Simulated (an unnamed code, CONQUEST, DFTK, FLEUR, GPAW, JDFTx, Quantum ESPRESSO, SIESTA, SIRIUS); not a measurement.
## TiClO: programs and potentials compared

```
CELL_PARAMETERS angstrom
3.38000 0.00000 0.00000
0.00000 3.79000 0.00000
0.00000 0.00000 8.03000
ATOMIC_POSITIONS crystal
Ti 0.50000 0.00000 0.87800
Ti 0.00000 0.50000 0.12200
Cl 0.00000 0.00000 0.68000
Cl 0.50000 0.50000 0.32000
O 0.00000 0.00000 0.06500
O 0.50000 0.50000 0.93500
```

Alike in all runs: task single point; functional PBEsol; k mesh 8 × 7 × 4; occupations fermi-dirac, width 0.05 eV; no spin polarisation; no spin-orbit coupling. Pressure is positive in compression and, in plane waves, holds the error of the finite cutoff.

```tsv
program and potentials	plane-wave cutoff (eV)	notes	pressure (GPa)	largest force (eV/Å)
JDFTx, PseudoDojo-SR-PBEsol-0.4.1-standard with smoothed tails	1143	-	-2.01	1.862
Quantum ESPRESSO, GBRV 1.5 PBEsol	612	-	-1.78	1.817
FLEUR, all-electron, FLAPW	-	-	-	1.842
SIRIUS, PseudoDojo 0.4.1 PBEsol standard (scalar relativistic)	1152	-	-2.01	1.861
CONQUEST, PseudoDojo NC PBEsol, DZP, grid cutoff 150 Ha	-	atomic basis	-1.09	1.853
GPAW, PAW data sets generated for this functional	800	-	-1.36	1.814
SIESTA, files PseudoDojo sr-pbesol-0.4.1-standard, DZP (energy shift 0.003 Ry; two zetas on semicore shells)	-	atomic basis	-0.75	1.788
DFTK, PseudoDojo SR PBEsol 0.4.1 standard (PBEsol)	1143	-	-2.01	1.862
unnamed code, all-electron LAPW, scalar-relativistic	-	-	?	?
```

Problem. Estimate from the other rows what the run with the unnamed code, all-electron LAPW, scalar-relativistic gave.

Solution. Pressure -1.84 GPa; largest force 1.838 eV/Å. The other rows, which needn't bracket it: pressure -2.01 to -0.75; largest force 1.788 to 1.862.

Cost: PBEsol single point in the unnamed code, 49 s on 4 threads. The times give a sense of scale. The hosts were shared, so the times are rough. The unnamed code was a development build. The version of Quantum ESPRESSO was 7.5.
